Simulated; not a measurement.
Electric field gradients in K₂ZrSi₃O₉

The cell is a computed structure from the Materials Project (it need not be an observed phase), taken as it stands.

Space group P6_3/m (No. 176); a = 7.0301, c = 10.3645 Å, γ = 120.00°.

| site | Wyckoff | site symmetry | x | y | z |
| --- | --- | --- | --- | --- | --- |
| K | 4f | 3.. | 0.6667 | 0.3333 | 0.5571 |
| Zr | 2b | -3.. | 0.0000 | 0.0000 | 0.5000 |
| Si | 6h | m.. | 0.7406 | 0.1273 | 0.2500 |
| O13 | 12i | 1 | 0.2356 | 0.9793 | 0.8831 |
| O25 | 6h | m.. | 0.0893 | 0.6029 | 0.7500 |

One atom of each set is listed.

Level of theory: DFT, r2SCAN, plane waves and PAW, scalar-relativistic, 500 eV cutoff, Γ-centred 4×4×3 k-points, Fermi–Dirac smearing 0.02 eV.

V_zz is the principal component of the electric field gradient with the largest magnitude, η = (V_xx − V_yy)/V_zz and C_Q = eQV_zz/h.

⁴¹K: I = 3/2, Q = 73.40 mb; ⁹¹Zr: I = 5/2, Q = -176.0 mb; O-17: I = 5/2, Q = -25.58 mb. Q values from Pyykkö, Mol. Phys. 116, 1328 (2018).

Question: What field gradients does the calculation give at each kind of site?

Answer: 

```json
{"site": "K", "atoms": "4", "first shell": "12 O at 2.87–3.54 Å", "V_xx, V_yy, V_zz (10²¹ V/m²)": "-1.29, -1.29, 2.58", "η": "0.00", "C_Q (MHz)": "4.58"}
{"site": "Zr", "atoms": "2", "first shell": "6 O at 2.12 Å", "V_xx, V_yy, V_zz (10²¹ V/m²)": "0.85, 0.85, -1.69", "η": "0.00", "C_Q (MHz)": "7.21"}
{"site": "Si", "atoms": "6", "first shell": "4 O at 1.62–1.67 Å", "V_xx, V_yy, V_zz (10²¹ V/m²)": "-0.072, -3.04, 3.12", "η": "0.95", "C_Q (MHz)": "–"}
{"site": "O13", "atoms": "12", "first shell": "1 Si at 1.62 Å, 1 Zr at 2.12 Å, angle 142°; also 2 K at 2.87–3.17 Å", "V_xx, V_yy, V_zz (10²¹ V/m²)": "-2.37, -2.87, 5.24", "η": "0.10", "C_Q (MHz)": "-3.24"}
{"site": "O25", "atoms": "6", "first shell": "2 Si at 1.66–1.67 Å, angle 133°; also 2 K at 3.28 Å", "V_xx, V_yy, V_zz (10²¹ V/m²)": "-2.35, -5.62, 7.97", "η": "0.41", "C_Q (MHz)": "-4.93"}
```

An axis of threefold or higher order runs through K and Zr, so V_zz lies along it and η is zero. At O13 V_zz points along the shorter of its two bonds, to Si (within 4°). At O25 V_zz runs parallel to the line that joins its two neighbours (within 1°).

Si has no stable isotope with a ground-state quadrupole moment in the table, so no C_Q is given.

At this cell the principal stresses reach 5 GPa in size with r2SCAN, which can matter for small gradients. The largest force is 0.4 eV/Å, so the atoms aren't at the calculated equilibrium and relaxing them would move these values. Without spin–orbit coupling (the program notes it for Zr) the gradients can shift by some per cent, and by up to a factor of two, as the program warns. Where η is near 1 the sign of V_zz means little.

Hardware: 1 thread of Intel Xeon Platinum 8488C (Sapphire Rapids) (x86_64; 2 cores open to the job, memory cap 2.5 GiB, no GPU), a shared host with a load of 0.4 a core. Wall time 63 s, CPU time 63 s, peak memory 2 GiB.
